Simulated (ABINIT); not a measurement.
The system is BaF2 (Frankdicksonite).

```
CELL_PARAMETERS angstrom
0.00000 3.10005 3.10005
3.10005 0.00000 3.10005
3.10005 3.10005 0.00000
ATOMIC_POSITIONS crystal
Ba 0.00000 0.00000 0.00000
F 0.75000 0.75000 0.75000
F 0.25000 0.25000 0.25000
```

Base run:

* Program: ABINIT 10.8.3 (patched build)
* Functional: RPBE
* Potentials or basis: JTH PAW PBE v2.0
* Cutoff: 626 eV
* k mesh: 8 × 8 × 8
* Occupations: fermi-dirac, width 0.05 eV
* Spin: no spin polarisation

Its results: band gap on the k mesh 7.07 eV, indirect (least direct gap 7.15 eV); pressure 4.9 GPa.

After a change of settings the same cell gave: band gap on the k mesh 6.68 eV, indirect (least direct gap 6.77 eV); pressure -1.4 GPa. Which change was it?
A. functional from RPBE to PW91
B. functional from RPBE to LDA; potentials or basis from JTH PAW PBE v2.0 to PseudoDojo NC SR LDA v0.4 stringent; cutoff from 626 eV to 1143 eV
C. functional from RPBE to PBEsol; potentials or basis from JTH PAW PBE v2.0 to PseudoDojo NC SR PBEsol v0.4 stringent; cutoff from 626 eV to 1143 eV

C.

Caveats: spin-orbit coupling is left out, which moves the levels of the heavy elements; this set's barium file shifts pressures by 1.5 GPa and gaps by 0.1 eV against other sets (some runs); the PAW data sets were made with another functional, which shifts forces and pressure a little (some runs).

Time and hardware: 7 timed runs behind this (inputs of 3 atoms) took 15 s to 5 min of wall time each (median 1.8 min), on one thread of Arm Neoverse V1. Among them: PBEsol single point (2 runs), 15 to 25 s each; PW91 band structure, 1.8 min; RPBE band structure, 2 min; LDA band structure, 4.9 min; PBEsol band structure, 5 min. This isn't a like-for-like benchmark. The hosts were shared, so the times are rough.
